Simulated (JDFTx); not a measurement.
## CsBr in JDFTx: the effect of exact exchange share

The system is CsBr.

```xyz
2
Lattice="4.3256 0.0000 0.0000 0.0000 4.3256 0.0000 0.0000 0.0000 4.3256" Properties=species:S:1:pos:R:3 pbc="T T T"
Cs    0.0000    0.0000    0.0000
Br    2.1628    2.1628    2.1628
```

The cell comes from a database or a generator and needn't be the stable form of this composition.

Alike in all runs:

```yaml
Program: JDFTx 1.7.0 (patched build)
Task: single point
Potentials_or_basis: PseudoDojo-SR-PBE-0.5-standard with smoothed tails
Cutoff: 680 eV
Density_cutoff: 5442 eV
k_mesh: 2 × 2 × 2
Occupations: fermi-dirac, width 0.05 eV
Spin: no spin polarisation
```

One run gave: gap on the mesh 7.54 eV; pressure 0.9 GPa. Which exact exchange share did it use?
A. 0.4
B. 0.1
C. 0.2
D. 0.3
E. 0.25

A.

```csv
exact exchange share,functional,gap on the mesh (eV),pressure (GPa)
0.1,PBE0 (exact-exchange share 0.1),5.15,1.3
0.2,PBE0 (exact-exchange share 0.2),5.94,1.1
0.25,PBE0 (exact-exchange share 0.25),6.34,1.1
0.3,PBE0 (exact-exchange share 0.3),6.74,1.0
0.4,PBE0 (exact-exchange share 0.4),7.54,0.9
```

Caveats: all runs use coarse meshes; the hybrid runs on potentials with a model core; the potentials were made for another functional, which shifts forces and pressure; spin-orbit coupling is left out, which moves the levels of the heavy elements.

Timing: 5 timed runs behind this (PBE0 single point; inputs of 2 atoms) took 4.9 to 7.5 min of wall time each (median 5.8 min), on one thread of Intel Xeon Platinum 8259CL (Skylake/Cascade Lake). Launch command: `jdftx -c 1 -i CsBr.in -o CsBr.out`. The hosts were shared with other jobs.
